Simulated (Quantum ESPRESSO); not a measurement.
## TeRh under changes of volume

One of the cells (19.509 Å³/atom); the others are scaled copies at fixed shape and fractional positions:

```
Te Rh
1.0
     3.99000    0.00000    0.00000
    -1.99500    3.45544    0.00000
     0.00000    0.00000    5.66000
Te Rh
2 2
Direct
  0.66667 0.33333 0.75000
  0.33333 0.66667 0.25000
  0.00000 0.00000 0.50000
  0.00000 0.00000 0.00000
```

```yaml
Program: Quantum ESPRESSO 7.5
Functional: PBE
Potentials_or_basis: SSSP 1.3 efficiency PBE
Cutoff: 816 eV
Density_cutoff: 5987 eV
k_mesh: 8 × 8 × 5
Occupations: fermi-dirac, width 0.05 eV
Spin: no spin polarisation
```

| volume (Å³/atom) | energy over the lowest point (meV/atom) | pressure (GPa) |
| --- | --- | --- |
| 18.338 | ? | ? |
| 18.729 | 76.89 | 14.6 |
| 19.119 | 45.70 | 10.7 |
| 19.509 | 23.34 | 7.3 |
| 19.899 | 8.84 | 4.2 |
| 20.289 | 1.31 | 1.5 |
| 20.679 | 0.00 | -0.9 |

Task: What does the run at 18.338 Å³/atom give?

Result: Energy over the lowest point 118.05 meV/atom; pressure 18.9 GPa.

Worked out: A Birch-Murnaghan fit of order 3 (a polynomial in V^(-2/3)) to the other rows has its minimum at 20.57 Å³/atom with B0 = V·E''(V) = 123 GPa and B' = 5.2 at fixed shape and positions, which overstates the stiffness. It gives 118.14 meV/atom at 18.338 Å³/atom, against the run's 118.05, and -dE/dV = 19.1 GPa, against 18.9.

Energies are extrapolated to zero smearing.

Cost: 7 timed runs behind this (PBE single point; inputs of 4 atoms) took 2 to 2.3 min of wall time each (median 2.1 min), on 2 threads of Arm Neoverse V1. Launch command: `OMP_NUM_THREADS=2 pw.x -in pw.in > pw.out`. The hosts were shared with other jobs.
